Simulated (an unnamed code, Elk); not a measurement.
**Core levels of BaO**

```
Ba O
1.0
     0.00000    2.75000    2.75000
     2.75000    0.00000    2.75000
     2.75000    2.75000    0.00000
Ba O
1 1
Direct
  0.00000 0.00000 0.00000
  0.50000 0.50000 0.50000
```

Atom numbers follow the list: Ba1, O2.

The cell is COD entry 5910030, as deposited and not checked against the literature; nothing was relaxed. It differs from other determinations.

These are results of DFT, PBE, all-electron APW+lo, Dirac cores, scalar-relativistic bands (Elk 11.2.3 with local patches), not measurements.

Settings: a Γ-centred 8×8×8 k mesh, Fermi–Dirac smearing of 0.0272 eV, R·Kmax = 8 on the mean sphere radius, lmax = 10, no spin polarisation; local orbitals for empty d or f shells were added to the species files; the unnamed code's LAPW agrees with Elk's plain run of this crystal within 0.15 eV in the gap (where the two part, Elk's levels and gaps are left out).

Levels are Kohn–Sham eigenvalues in eV below the valence-band top. Cores are solved by the Dirac equation on point nuclei, without Breit or QED terms; the bands are scalar-relativistic. These are initial-state values: measured binding energies are usually larger (except deep s levels of the heaviest atoms), while splittings and shifts carry over better.

Ba1 (sphere radius 2.80 bohr, 53.78 e inside): 1s 37222.1, 2s 5874.2, 2p1/2 5532.6, 2p3/2 5150.9, 3s 1233.42, 3p1/2 1090.12, 3p3/2 1016.32, 3d3/2 765.05, 3d5/2 749.32, 4s 235.26, 4p1/2 183.18, 4p3/2 167.80

Question: List the core levels of O2.

Answer: 1s 503.50.

Question: What are the spin–orbit splittings of the core shells of Ba1?

Answer: 2p 381.7 eV, 3p 73.8 eV, 3d 15.7 eV, 4p 15.4 eV.

Shifts from these values (positive: deeper below the valence-band top) under changes of the run:

| change | Ba1 1s (eV) | Ba1 4p3/2 (eV) | O2 1s (eV) |
| --- | --- | --- | --- |
| volume scaled by 0.94 | -0.13 | -0.11 | +0.07 |
| volume scaled by 0.98 | -0.04 | -0.04 | +0.02 |
| volume scaled by 1.01 | +0.02 | +0.02 | -0.01 |
| volume scaled by 1.04 | +0.09 | +0.08 | -0.03 |
| volume scaled by 0.96 | -0.09 | -0.07 | +0.04 |
| volume scaled by 0.99 | -0.02 | -0.01 | +0.01 |
| volume scaled by 1.02 | +0.04 | +0.04 | -0.02 |
| volume scaled by 1.06 | +0.14 | +0.13 | -0.05 |

Wall time of the runs with 2 atoms in the input: unnamed code, 20 s. They ran on one thread of various Arm Neoverse and Intel Xeon processors. The hosts were shared, so the times are rough. The unnamed code was a development build.
